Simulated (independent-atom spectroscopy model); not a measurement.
Simulated for a thin foil from relativistic binary-encounter-Bethe cross sections with tabulated yields, Coster-Kronig feeding and branching; no absorption or detector response. Only a fixed set of main lines is modelled (Kα, Kβ; from Sc Lℓ, Lη, Lα, Lβ1-4,6,15, Lγ1-3; from Gd Mα and Mβ, which are rough), and Siegbahn partners within 80 eV are merged at their weighted mean. Lines under 0.5 % are left out. Conditions: 80 keV beam, spectrum up to 40 keV.

**Question.** Which composition gives this spectrum?

| energy (keV) | relative intensity |
| --- | --- |
| 0.348 | 1.8 |
| 0.353 | 0.86 |
| 0.396 | 1.9 |
| 0.400 | 0.98 |
| 0.468 | 0.53 |
| 0.615 | 8.4 |
| 0.628 | 2.2 |
| 0.704 | 79.1 |
| 0.718 | 22.6 |
| 0.792 | 4.5 |
| 0.957 | 5.2 |
| 0.984 | 2.1 |
| 1.098 | 100.0 |
| 1.125 | 45.5 |
| 1.193 | 5.6 |
| 4.089 | 16.2 |
| 4.460 | 2.1 |
| 6.400 | 90.6 |
| 7.058 | 12.2 |
| 9.243 | 73.5 |
| 10.263 | 10.3 |

In this model the signal per atom, relative to the largest, is 0.970 for the peak at 4.089, 0.906 for the peak at 6.400, 1.00 for the peak at 1.098.

A. ScGa₆Fe₆
B. ScGa₅Fe
C. Sc₂Ga₄Fe₅
D. Sc₂Ga₁₂Fe₅

**Answer.** A. Assignments: 0.348 Sc Lℓ, 0.353 Sc Lη, 0.396 Sc Lα1,2, 0.400 Sc Lβ1, 0.468 Sc Lβ3,4, 0.615 Fe Lℓ, 0.628 Fe Lη, 0.704 Fe Lα1,2, 0.718 Fe Lβ1, 0.792 Fe Lβ3,4, 0.957 Ga Lℓ, 0.984 Ga Lη, 1.098 Ga Lα1,2, 1.125 Ga Lβ1, 1.193 Ga Lβ3,4, 4.089 Sc Kα1,2, 4.460 Sc Kβ1,3, 6.400 Fe Kα1,2, 7.058 Fe Kβ1,3, 9.243 Ga Kα1,2, 10.263 Ga Kβ1,3. Intensity over signal per atom gives Sc 16.2/0.970 ≈ 17, Fe 90.6/0.906 ≈ 100, Ga 100.0/1.00 ≈ 100, in the ratio 1 : 6 : 6.
